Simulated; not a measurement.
## Na2BeH4: do the settings matter for the field gradients?

Cell: a computed structure from the Materials Project (it need not be an observed phase), taken as it stands.

Space group P2_1/m (No. 11); a = 5.0056, b = 4.9398, c = 6.6863 Å, β = 100.78°.

| site | Wyckoff | site symmetry | x | y | z |
| --- | --- | --- | --- | --- | --- |
| Na1 | 2e | m | 0.7227 | 0.7500 | 0.0294 |
| Na3 | 2e | m | 0.2539 | 0.2500 | 0.4665 |
| Be | 2e | m | 0.2793 | 0.7500 | 0.2176 |
| H7 | 2e | m | 0.9330 | 0.2500 | 0.6627 |
| H8 | 2e | m | 0.8229 | 0.2500 | 0.9977 |
| H9 | 4f | 1 | 0.5466 | 0.4803 | 0.7360 |

One atom of each set is listed.

Reference run. Computed with an electronic-structure code: DFT, PBE, plane waves and PAW, scalar-relativistic, 420 eV cutoff, Γ-centred 6×6×4 k-points, Fermi–Dirac smearing 0.02 eV.

(1) The input is changed as follows: `scf.eigensolver.kind`: not typed → davidson; `kpoints.mp_grid.grid`: [6, 6, 4] → [2, 2, 1]; `hamiltonian.xc`: pbe → r2scan. What happens to V_zz (10²¹ V/m²) and η?

## Answers

(1) 

```csv
site,V_zz reference,η reference,V_zz changed,η changed
Na1,-0.34,0.72,-0.32,0.52
Na3,0.57,0.87,0.65,0.86
Be,0.068,1.00,0.067,0.04
H7,0.92,0.05,0.93,0.05
H8,0.76,0.08,0.77,0.07
H9,0.74,0.01,0.74,0.03
```

The largest change of V_zz is on Na3, from 0.57 to 0.65. In per cent, |V_zz| changes by +14 on Na, 0 to +1 on H (all sites that start above 0.5). Where |V_zz| stays above 0.1, η moves most on Na1, from 0.72 to 0.52. The cutoff that the program takes moves with it, from 420 to 500 eV. SCF iterations: 7 and 6. In the changed run the k-mesh is coarser than the standard one, so its values aren't converged ones.

Time and hardware: of two timed runs behind this (inputs of 14 atoms), the shorter took 13 s of wall time and the longer 27 s, on one thread of Arm Neoverse V1. Launch command: `dft run input.yaml --threads 1 --pin off --max-ram 2560MiB --backend cpu --events-out ev --progress --plain --runs-dir out`. The hosts were shared, so the times are rough. The program was a development build.
